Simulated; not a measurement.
**Varying the input for SrO**

The reference input for the program (plane-wave DFT with PAW):

```yaml
crystal:
  lattice:
    - [0.0, 2.5837846888, 2.5837846888]
    - [2.5837846888, 0.0, 2.5837846888]
    - [2.5837846888, 2.5837846888, 0.0]
  atoms:
    - { symbol: Sr, position: [0.5, 0.5, 0.5] }
    - { symbol: O, position: [0.0, 0.0, 0.0] }
basis:
  ecutwfc: 420
kpoints:
  mp_grid: { grid: [6, 6, 6] }
hamiltonian:
  xc: pbe
scf:
  occupations: { method: gaussian, width: 0.1 }
output:
  forces: true
  stress: true
  eigenvalues: true
```

Command:

```bash
dft run input.yaml --threads 1 --pin off --max-ram 1331MiB --backend cpu --events-out ev --progress --plain --runs-dir out
```

The run converges in 7 SCF iterations on 16 irreducible k-points: pressure 1.39 GPa, gap on the sampled k-points 3.32 eV.

These settings were drawn at random to show what each does; none of the numbers is a converged property of the crystal. Each trial's input is given as a difference from the reference's; energies are extrapolated to zero smearing where there is one, and pressure is positive in compression. Charged cells sit in a uniform background, and their pressures hang on that convention.

Trial 1:

```diff
 crystal:
   atoms:
-    - { symbol: Sr, position: [0.5, 0.5, 0.5] }
-    - { symbol: O, position: [0.0, 0.0, 0.0] }
+    - { symbol: Sr, position: [0.5386832301, 0.4665489962, 0.497661821] }
+    - { symbol: O, position: [0.073760808, -0.0164573797, 0.012330985] }
 basis:
-  ecutwfc: 420
+  ecutwfc: "0.4 keV"
+  ecutrho_ratio: 12
 kpoints:
-  mp_grid: { grid: [6, 6, 6] }
+  mp_grid: { kspacing: 0.47 }
+  band_path: { path: [[0, 0, 0], [0.5, 0, 0], [0.5, 0.5, 0.5]], npoints: 4 }
 hamiltonian:
+  dispersion: none
 scf:
-  occupations: { method: gaussian, width: 0.1 }
+  occupations: { method: fixed }
+  lower_state_search: "off"
+  max_iter: 80
+  convergence: { dr2_threshold: "1e-8 eV" }
```

The program refuses the input:

```text
Error: YAML parse error: error: line 10 column 12: unknown unit factor `keV`
```

Trial 2:

```diff
 crystal:
   atoms:
-    - { symbol: O, position: [0.0, 0.0, 0.0] }
+    - { symbol: O, position: [0.0096757288, 0.0096757288, -0.0096757288] }
 basis:
+  ecutrho_ratio: 2.5
 kpoints:
-  mp_grid: { grid: [6, 6, 6] }
+  mp_grid: { grid: [2, 2, 2] }
 hamiltonian:
+  hubbard: { sites: [{ species: O, l: p, u_eff: 2.4 }] }
 scf:
-  occupations: { method: gaussian, width: 0.1 }
+  occupations: { method: fixed }
+  max_iter: 77
 output:
+  optics: { e_range: [0, 10], sigma: 0.2 }
```

The program refuses the input:

```text
Error: YAML parse error: error: line 11 column 18: invalid u32
```

Next try, with these keys changed back:

```diff
 basis:
-  ecutrho_ratio: 2.5
```

The run converges in 10 SCF iterations on 4 irreducible k-points: pressure 0.88 GPa, largest force 0.047 eV/Å, gap on the sampled k-points 3.82 eV. Under a U the state reached may not be the lowest.

Trial 3 (origin moved):

```diff
 crystal:
   atoms:
-    - { symbol: Sr, position: [0.5, 0.5, 0.5] }
-    - { symbol: O, position: [0.0, 0.0, 0.0] }
+    - { symbol: Sr, position: [0.946, 0.804, 0.767] }
+    - { symbol: O, position: [0.446, 0.304, 0.267] }
 basis:
+  ecutrho_ratio: 5
 kpoints:
-  mp_grid: { grid: [6, 6, 6] }
+  mp_grid: { grid: [2, 2, 2] }
+  band_path: { path: [[0, 0, 0], [0.5, 0, 0], [0.5, 0.5, 0.5]], npoints: 8 }
 hamiltonian:
-  xc: pbe
+  xc: revpbe
 scf:
+  lower_state_search: "off"
+  mixing: { algorithm: msr1 }
+  convergence: { dr2_threshold: "1e-13 eV" }
+  max_iter: 50
```

The run converges in 10 SCF iterations on 3 irreducible k-points: pressure 3.99 GPa, gap on the sampled k-points 3.23 eV.

Trial 4:

```diff
 scf:
-  occupations: { method: gaussian, width: 0.1 }
+  occupations: { method: cold, width: "0.005 Ry" }
+  n_extra_bands: 2
+  mixing: { algorithm: broyden, beta: 0.17, q_tf: 1.4 }
+  initial_density: { chi_scale: 0, normalization: atom }
+  eigensolver: { kind: davidson }
+  max_iter: 58
```

The run converges in 17 SCF iterations on 16 irreducible k-points: the reference's energy to 0.01 meV per atom, pressure 1.39 GPa, gap on the sampled k-points 3.32 eV.

Trial 5:

```diff
 hamiltonian:
+  hubbard:
+    sites: [{ species: O, l: p, u_eff: 1.4 }]
+    projectors: ortho-atomic
+  dispersion: rvv10
 scf:
+  lower_state_search: standard
+  convergence: { dr2_threshold: "1e-8 eV" }
+  max_iter: 54
```

The program refuses the input:

```text
Error: inconsistent input (hamiltonian.dispersion, hamiltonian.xc): `dispersion: rvv10` has no transferable b for PBE exchange — Sabatini et al. (2013) fitted b=6.3 to rPW86, and the PBE refits of Peng & Perdew (2017) are task-dependent (b=6.6 S22 / b=10.0 layered). Use `xc: {exchange: rpw86 …
```

Next try, with these keys changed back:

```diff
 hamiltonian:
-  dispersion: rvv10
```

The run converges in 8 SCF iterations on 16 irreducible k-points: pressure 0.83 GPa, gap on the sampled k-points 3.70 eV. It warns that the SCF threshold is loose for the stress.

Trial 6:

```diff
 basis:
-  ecutwfc: 420
+  ecutwfc: 200
+  ecutrho_ratio: 2
 hamiltonian:
+  dispersion: d3bj
 scf:
-  occupations: { method: gaussian, width: 0.1 }
+  occupations: { method: tetrahedron }
+  mixing: { algorithm: broyden, globalisation: backtrack, q_tf: 1.5 }
+  max_iter: 84
```

The run converges in 9 SCF iterations on 16 irreducible k-points: pressure 3.50 GPa (unreliable at so low a cutoff), gap on the sampled k-points 3.34 eV. It warns that the printed bands weren't solved further after the SCF; that the cutoff lies under the recommended one, 420 eV for these potentials; that forces and stress under tetrahedra may miss the energy's slope.

Trial 7 (volume scaled):

```diff
 crystal:
   lattice:
-    - [0.0, 2.5837846888, 2.5837846888]
-    - [2.5837846888, 0.0, 2.5837846888]
-    - [2.5837846888, 2.5837846888, 0.0]
+    - [0.0, 2.6912195861, 2.6912195861]
+    - [2.6912195861, 0.0, 2.6912195861]
+    - [2.6912195861, 2.6912195861, 0.0]
+total_charge: -2
 basis:
-  ecutwfc: 420
+  ecutwfc: "9 Ha"
 scf:
-  occupations: { method: gaussian, width: 0.1 }
+  occupations: { method: tetrahedron }
+  max_iter: 80
+  convergence: { dr2_threshold: "1e-8 eV" }
```

The run converges in 9 SCF iterations on 16 irreducible k-points: pressure -41.14 GPa (with the neutralising background of the charged cell) (unreliable at so low a cutoff), no gap. It warns that the printed bands weren't solved further after the SCF; that the cutoff lies under the recommended one, 420 eV for these potentials; that the SCF threshold is loose for the stress; that forces and stress under tetrahedra may miss the energy's slope.

Trial 8 (origin moved):

```diff
 crystal:
   atoms:
-    - { symbol: Sr, position: [0.5, 0.5, 0.5] }
-    - { symbol: O, position: [0.0, 0.0, 0.0] }
+    - { symbol: Sr, position: [0.655, 0.567, 0.845] }
+    - { symbol: O, position: [0.155, 0.067, 0.345] }
 basis:
-  ecutwfc: 420
+  ecutwfc: 200
 scf:
-  occupations: { method: gaussian, width: 0.1 }
+  occupations: { method: cold, width: "0.02 Ry" }
 output:
+  optics: { e_range: [0, 10], sigma: 0.2 }
```

The run converges in 8 SCF iterations on 16 irreducible k-points: energy 3.38 eV per atom above the reference, pressure 5.09 GPa (unreliable at so low a cutoff), gap on the sampled k-points 3.32 eV. It warns that the cutoff lies under the recommended one, 420 eV for these potentials.

Trial 9:

```diff
 basis:
-  ecutwfc: 420
+  ecutwfc: "19 Ha"
 scf:
-  occupations: { method: gaussian, width: 0.1 }
+  occupations: { method: tetrahedron }
+  n_extra_bands: 1
+  self_checks: high
 output:
-  eigenvalues: true
+  eigenvalues: false
+magnetization:
+  spin_polarized: true
+  initial_magnetization: 0.0
+  spin_locking: { lock_magnetization: hard }
```

The run converges in 8 SCF iterations on 16 irreducible k-points: energy 2.82 meV per atom below the reference, pressure 1.39 GPa, cell moment 0.00 μB. It warns that no starting moments were given; that the state wasn't tested for a lower one; that the SCF threshold is loose for the stress; that forces and stress under tetrahedra may miss the energy's slope.

Trial 10:

```diff
 kpoints:
-  mp_grid: { grid: [6, 6, 6] }
+  mp_grid: { grid: [2, 2, 2] }
 hamiltonian:
+  hubbard: { sites: [{ species: O, l: p, u_eff: 1.7 }] }
 scf:
+  max_iter: 100
```

The run converges in 8 SCF iterations on 3 irreducible k-points: pressure 1.11 GPa, gap on the sampled k-points 3.61 eV.

Wall-clock times with 2 atoms in the input, where recorded: PBE+D3(BJ) single point, 1.3 s; revPBE single point, 1.9 s; PBE single point (5 runs), 1.6 to 6.6 s each; PBE+U single point (3 runs), 2 to 11 s each. They ran on one thread (processor not recorded). Each time covers all that its run computed. The program was a development build.
